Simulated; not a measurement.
# BaTiO3 (R3m): settings compared, part 2 of 2

The steps go on from the part before.

## (4) Projected density of states, PBEsol

The input, input.yaml:

```yaml
crystal:
  lattice:
    - [2.8273666084, 1.6323808724, 2.3183934932]
    - [-2.8273666084, 1.6323808724, 2.3183934932]
    - [0.0, -3.2647617449, 2.3183934932]
  atoms:
    - { symbol: Ba, position: [0.0, 0.0, 0.0] }
    - { symbol: Ti, position: [0.4845, 0.4845, 0.4845] }
    - { symbol: O, position: [0.5086, 0.0175, 0.5086] }
    - { symbol: O, position: [0.0175, 0.5086, 0.5086] }
    - { symbol: O, position: [0.5086, 0.5086, 0.0175] }
hamiltonian:
  xc: pbesol
  pseudopotentials: { kind: paw }
kpoints:
  mp_grid: { grid: [7, 7, 7] }
scf:
  occupations: { method: fermi_dirac, width: 0.05 }
  n_extra_bands: 12
output:
  forces: true
  stress: true
  eigenvalues: true
  dos: { projected: true, de: 0.05, nscf_kmesh: { grid: [11, 11, 11] } }
  write_density: true
  write_potential: true
  elf: true
  volumetric_format: npy
```

The run is started by

```sh
> dft run input.yaml --threads 2 --pin off --max-ram 5632MiB --backend cpu --events-out ev --progress --plain --runs-dir out
```

Wall time 16 s (2 threads of Arm Neoverse V2, shared host); peak memory 0.46 GiB.

Results (log left out):

| Item | Value |
| --- | --- |
| Free energy | -10027.4784 eV |
| Pressure | -1.2 GPa |
| Largest force | 0.144 eV/Å |
| Band gap on the k mesh | 2.45 eV, indirect (least direct gap 2.75 eV) |

Forces in eV/Å, atoms in the order of the input:
```
Ba   0.000  0.000 -0.144
Ti   0.000  0.000  0.075
O    0.058 -0.033  0.023
O   -0.058 -0.033  0.023
O    0.000  0.067  0.023
```

Stress tensor (GPa, compression positive):
```
-1.21  0.00  0.00
 0.00 -1.21  0.00
 0.00  0.00 -1.33
```

Levels at points of the mesh, in eV from the valence-band top:
| k point | band 17 | band 18 | band 19 | band 20 | band 21 | band 22 | band 23 | band 24 |
| --- | --- | --- | --- | --- | --- | --- | --- | --- |
| (0.00, 0.00, 0.00) | -1.04 | -0.43 | -0.30 | -0.30 | 2.45 | 2.45 | 2.61 | 4.64 |

States per cell in windows of 0.5 eV (zero at the valence-band top; states under -8 eV left out):
```
from (eV)  total  O 2p  Ti 3d  O 2s  Ba 5p  Ba 6s  Ti 4s
     -8.0   0.00  0.00   0.00  0.00   0.00   0.00   0.00
     -7.5   0.00  0.00   0.00  0.00   0.00   0.00   0.00
     -7.0   0.00  0.00   0.00  0.00   0.00   0.00   0.00
     -6.5   0.00  0.00   0.00  0.00   0.00   0.00   0.00
     -6.0   0.00  0.00   0.00  0.00   0.00   0.00   0.00
     -5.5   0.00  0.00   0.00  0.00   0.00   0.00   0.00
     -5.0   0.00  0.00   0.00  0.00   0.00   0.00   0.00
     -4.5   0.27  0.20   0.02  0.00   0.00   0.00   0.04
     -4.0   1.68  1.19   0.31  0.01   0.01   0.03   0.10
     -3.5   2.03  1.42   0.47  0.02   0.03   0.04   0.02
     -3.0   2.80  2.18   0.41  0.02   0.06   0.02   0.01
     -2.5   3.20  2.42   0.49  0.01   0.17   0.01   0.00
     -2.0   1.49  1.24   0.15  0.01   0.02   0.01   0.01
     -1.5   1.42  1.26   0.08  0.01   0.02   0.01   0.00
     -1.0   3.30  3.02   0.11  0.02   0.06   0.01   0.00
     -0.5   1.80  1.71   0.03  0.00   0.02   0.00   0.00
      0.0   0.03  0.02   0.00  0.00   0.00   0.00   0.00
      0.5   0.00  0.00   0.00  0.00   0.00   0.00   0.00
      1.0   0.00  0.00   0.00  0.00   0.00   0.00   0.00
      1.5   0.00  0.00   0.00  0.00   0.00   0.00   0.00
      2.0   0.01  0.00   0.01  0.00   0.00   0.00   0.00
      2.5   0.77  0.09   0.66  0.00   0.00   0.00   0.00
      3.0   1.20  0.19   0.96  0.01   0.00   0.00   0.00
      3.5   2.53  0.49   1.92  0.01   0.00   0.02   0.00
      4.0   1.46  0.30   1.06  0.00   0.00   0.02   0.00
      4.5   0.39  0.04   0.30  0.04   0.00   0.00   0.00
      5.0   0.89  0.11   0.63  0.08   0.00   0.00   0.01
      5.5   0.70  0.10   0.38  0.05   0.00   0.00   0.01
      6.0   0.85  0.14   0.39  0.04   0.00   0.00   0.01
      6.5   1.12  0.19   0.40  0.03   0.00   0.01   0.01
      7.0   1.38  0.22   0.35  0.02   0.00   0.03   0.01
      7.5   1.61  0.16   0.19  0.03   0.00   0.10   0.07
```

Caveat: odd divisions of the mesh miss points on the zone boundary, where band edges often lie, so the gap on the mesh can be too wide; the pressure holds a Pulay correction of +0.6 GPa for the finite cutoff; spin-orbit coupling is left out, which moves the levels of the heavy elements; the PAW data sets come from PBE, with cores solved anew for the run's functional, which leaves a small shift of forces and pressure. A k mesh can miss the band edges.

## (5) Projected density of states, RPBE

Changes to input.yaml since step 4:

```diff
@@ -12,3 +12,3 @@
 hamiltonian:
-  xc: pbesol
+  xc: rpbe
   pseudopotentials: { kind: paw }
@@ -24,5 +24 @@
   dos: { projected: true, de: 0.05, nscf_kmesh: { grid: [11, 11, 11] } }
-  write_density: true
-  write_potential: true
-  elf: true
-  volumetric_format: npy
```

The run is started by

```sh
> dft run input.yaml --threads 2 --pin off --max-ram 5632MiB --backend cpu --events-out ev --progress --plain --runs-dir out
```

Run time: 16 s. Hardware: 2 threads of Arm Neoverse V2, shared host; peak memory 0.42 GiB.

It converged, with:

| Quantity | Value |
| --- | --- |
| Free energy | -10178.4985 eV |
| Pressure | 9.4 GPa |
| Largest force | 0.155 eV/Å |
| Band gap on the k mesh | 2.53 eV, indirect (least direct gap 2.83 eV) |

Forces on the atoms (eV/Å):
```
Ba   0.000  0.000 -0.123
Ti   0.000  0.000  0.155
O    0.130 -0.075 -0.011
O   -0.130 -0.075 -0.011
O    0.000  0.150 -0.011
```

Stress tensor (GPa, compression positive):
```
9.43 0.00 0.00
0.00 9.43 0.00
0.00 0.00 9.23
```

Levels at points of the mesh, in eV from the valence-band top:
| k point | band 18 | band 19 | band 20 | band 21 | band 22 | band 23 |
| --- | --- | --- | --- | --- | --- | --- |
| (0.00, 0.00, 0.00) | -0.43 | -0.30 | -0.30 | 2.53 | 2.53 | 2.68 |

States per cell in windows of 1 eV (zero at the valence-band top; states under -8 eV left out):
```csv
from (eV),total,O 2p,Ti 3d,O 2s,Ba 5p,Ba 6s,Ti 4s
-8.0,0.00,0.00,0.00,0.00,0.00,0.00,0.00
-7.0,0.00,0.00,0.00,0.00,0.00,0.00,0.00
-6.0,0.00,0.00,0.00,0.00,0.00,0.00,0.00
-5.0,0.07,0.05,0.00,0.00,0.00,0.00,0.01
-4.0,3.65,2.59,0.75,0.02,0.03,0.05,0.13
-3.0,6.02,4.65,0.91,0.03,0.21,0.03,0.01
-2.0,2.92,2.49,0.25,0.02,0.04,0.02,0.01
-1.0,5.28,4.90,0.14,0.02,0.08,0.02,0.00
0.0,0.06,0.06,0.00,0.00,0.00,0.00,0.00
1.0,0.00,0.00,0.00,0.00,0.00,0.00,0.00
2.0,0.64,0.07,0.55,0.00,0.00,0.00,0.00
3.0,3.62,0.64,2.84,0.02,0.00,0.02,0.00
4.0,2.12,0.39,1.56,0.04,0.00,0.02,0.00
5.0,1.50,0.21,1.00,0.12,0.00,0.00,0.01
6.0,1.86,0.32,0.80,0.07,0.00,0.01,0.02
7.0,2.66,0.35,0.53,0.03,0.00,0.09,0.05
```

Caveat: odd divisions of the mesh miss points on the zone boundary, where band edges often lie, so the gap on the mesh can be too wide; the pressure holds a Pulay correction of +0.5 GPa for the finite cutoff; spin-orbit coupling is left out, which moves the levels of the heavy elements; the PAW data sets come from PBE, with cores solved anew for the run's functional, which leaves a small shift of forces and pressure.

## (6) Projected density of states, revPBE

Changes to input.yaml since step 5:

```diff
@@ -12,3 +12,3 @@
 hamiltonian:
-  xc: rpbe
+  xc: revpbe
   pseudopotentials: { kind: paw }
```

Potentials or basis: built-in PAW.

The run is started by

```sh
> dft run input.yaml --threads 2 --pin off --max-ram 5632MiB --backend cpu --events-out ev --progress --plain --runs-dir out
```

Wall time 16 s (2 threads of Arm Neoverse V2, shared host); peak memory 0.42 GiB.

It converged, with:

```
Free energy            : -10173.0967 eV
Pressure               : 8.2 GPa
Largest force          : 0.151 eV/Å
Band gap on the k mesh : 2.52 eV, indirect (least direct gap 2.82 eV)
```

Forces in eV/Å, atoms in the order of the input:
```
Ba   0.000  0.000 -0.126
Ti   0.000  0.000  0.151
O    0.123 -0.071 -0.008
O   -0.123 -0.071 -0.008
O    0.000  0.142 -0.008
```

Stress tensor (GPa, compression positive):
```
8.25 0.00 0.00
0.00 8.25 0.00
0.00 0.00 8.06
```

Levels at points of the mesh, in eV from the valence-band top:
| k point | band 17 | band 18 | band 19 | band 20 | band 21 | band 22 | band 23 | band 24 |
| --- | --- | --- | --- | --- | --- | --- | --- | --- |
| (0.00, 0.00, 0.00) | -1.02 | -0.43 | -0.30 | -0.30 | 2.52 | 2.52 | 2.67 | 4.61 |

States per cell in windows of 1 eV (zero at the valence-band top; states under -8 eV left out):
```csv
from (eV),total,O 2p,Ti 3d,O 2s,Ba 5p,Ba 6s,Ti 4s
-8.0,0.00,0.00,0.00,0.00,0.00,0.00,0.00
-7.0,0.00,0.00,0.00,0.00,0.00,0.00,0.00
-6.0,0.00,0.00,0.00,0.00,0.00,0.00,0.00
-5.0,0.07,0.05,0.00,0.00,0.00,0.00,0.01
-4.0,3.64,2.58,0.75,0.02,0.03,0.05,0.13
-3.0,6.02,4.64,0.91,0.03,0.21,0.03,0.01
-2.0,2.90,2.48,0.25,0.02,0.04,0.02,0.01
-1.0,5.28,4.90,0.14,0.02,0.09,0.02,0.00
0.0,0.09,0.08,0.00,0.00,0.00,0.00,0.00
1.0,0.00,0.00,0.00,0.00,0.00,0.00,0.00
2.0,0.64,0.07,0.55,0.00,0.00,0.00,0.00
3.0,3.59,0.63,2.81,0.02,0.00,0.02,0.00
4.0,2.14,0.40,1.58,0.04,0.00,0.02,0.00
5.0,1.51,0.21,1.00,0.13,0.00,0.00,0.01
6.0,1.87,0.32,0.80,0.07,0.00,0.01,0.02
7.0,2.67,0.35,0.53,0.03,0.00,0.09,0.05
```

Caveat: odd divisions of the mesh miss points on the zone boundary, where band edges often lie, so the gap on the mesh can be too wide; the pressure holds a Pulay correction of +0.5 GPa for the finite cutoff; spin-orbit coupling is left out, which moves the levels of the heavy elements; the PAW data sets come from PBE, with cores solved anew for the run's functional, which leaves a small shift of forces and pressure.

## (7) Overview

| level | gap on the mesh (eV) | pressure (GPa) | largest force (eV/Å) |
| --- | --- | --- | --- |
| LDA | 2.41 | -6.1 | 0.16 |
| PBE | 2.50 | 5.0 | 0.14 |
| PBEsol | 2.45 | -1.2 | 0.14 |
| RPBE | 2.53 | 9.4 | 0.16 |
| revPBE | 2.52 | 8.2 | 0.15 |

Alike in all rows: task projected density of states; potentials or basis built-in PAW; no spin polarisation; cell as given; k mesh 7 × 7 × 7; cutoff (eV) 420; smearing fermi-dirac 0.05 eV.

On the cell as given the gap runs from 2.41 eV (LDA) to 2.53 eV (RPBE). The pressure there spans -6.1 GPa (LDA) to 9.4 GPa (RPBE); a positive pressure means that this level wants a larger cell, a negative one a smaller.

Caveats: odd divisions of the mesh miss points on the zone boundary, where band edges often lie, so the gap on the mesh can be too wide; spin-orbit coupling is left out, which moves the levels of the heavy elements; the PAW data sets come from PBE, with cores solved anew for the run's functional, which leaves a small shift of forces and pressure (some runs).

Total energies depend on the potentials used, so only differences within one code and one set of settings carry meaning.
